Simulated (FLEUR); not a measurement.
Runs of FLEUR MaX-R8.1 (later development tree) on TbO2. The structure is cubic, space group Fm-3m (No. 225). Conventional cell: a = 5.220 Å, b = 5.220 Å, c = 5.220 Å, α = 90.00°, β = 90.00°, γ = 90.00°. Tb (site symmetry m-3m) is surrounded by 8 O at 2.26 Å. Around O (site symmetry -43m) lie 4 Tb at 2.26 Å. 

| task | level | spin | k mesh | gmax | muffin-tin radii | max iterations | mixing factor | mixer | kmax | gap on the mesh (eV) | moment (μB) | V0 of scaled cells (Å³/atom) | B0 (GPa) |
| --- | --- | --- | --- | --- | --- | --- | --- | --- | --- | --- | --- | --- | --- |
| band structure | BLYP | collinear, ferromagnetic start | 9 × 9 × 9 | 14.3 1/bohr | Tb 2.4, O 1.56 bohr | 60 | 0.05 | Anderson | 4.62 1/bohr | 0.32 | 6.99 | - | - |
| band structure | PBEsol | collinear, ferromagnetic start, SOC | 7 × 7 × 7 | 14.3 1/bohr | Tb 2.4, O 1.56 bohr | 60 | 0.05 | Anderson | 4.62 1/bohr | (a) | 6.90 | - | - |
| band structure | LDA | collinear, ferromagnetic start | 9 × 9 × 9 | 14.3 1/bohr | Tb 2.4, O 1.56 bohr | 60 | 0.05 | Anderson | 4.62 1/bohr | 0.27 | 6.99 | - | - |
| band structure | LDA | collinear, ferromagnetic start, SOC | 7 × 7 × 7 | 14.3 1/bohr | Tb 2.4, O 1.56 bohr | 60 | 0.05 | Anderson | 4.62 1/bohr | 0.15 | (b) | - | - |
| equation of state | LDA | collinear, program default start | 9 × 9 × 9 | 14.8 1/bohr | Tb 2.33, O 1.51 bohr | - | - | - | 4.77 1/bohr | - | - | 11.76 | 207 |
| equation of state | PBEsol | collinear, program default start | 9 × 9 × 9 | 14.8 1/bohr | Tb 2.33, O 1.51 bohr | - | - | - | 4.77 1/bohr | - | - | 12.09 | 190 |
| band structure | PBEsol | collinear, ferromagnetic start | 9 × 9 × 9 | 14.3 1/bohr | Tb 2.4, O 1.56 bohr | 60 | 0.05 | Anderson | 4.62 1/bohr | (c) | 6.99 | - | - |

Alike in all rows: potentials or basis all-electron, FLAPW; cell as given; smearing fermi-dirac 0.05 eV.

**Question.** Estimate the missing entries.

**Answer.** (a) 0.18; (b) 6.88; (c) 0.31.

Caveats: the magnetic or orbital state may not be the lowest; without U or exact exchange the f levels are misplaced, which can close gaps and shift moments and volumes; spin-orbit coupling is left out, which moves the levels of the heavy elements (some runs); spin-orbit coupling is added in second variation on a limited number of bands (some runs).

A k mesh can miss the band edges, and rows without SOC leave out spin-orbit coupling on Tb.

Wall-clock times with 3 atoms in the input, where recorded: PBEsol band structure, 2.3 min; BLYP band structure, 2.4 min; LDA band structure, 2.6 min; PBEsol band structure with spin-orbit coupling, 14 min; LDA band structure with spin-orbit coupling, 16 min. They ran on one thread of Arm Neoverse V1 or Arm Neoverse V2. Launch command: `inpgen -f crystal.txt -profile fastHighL; fleur_MPI; fleur_MPI (bands)`. This isn't a like-for-like benchmark. The hosts were shared with other jobs, which can slow a run.
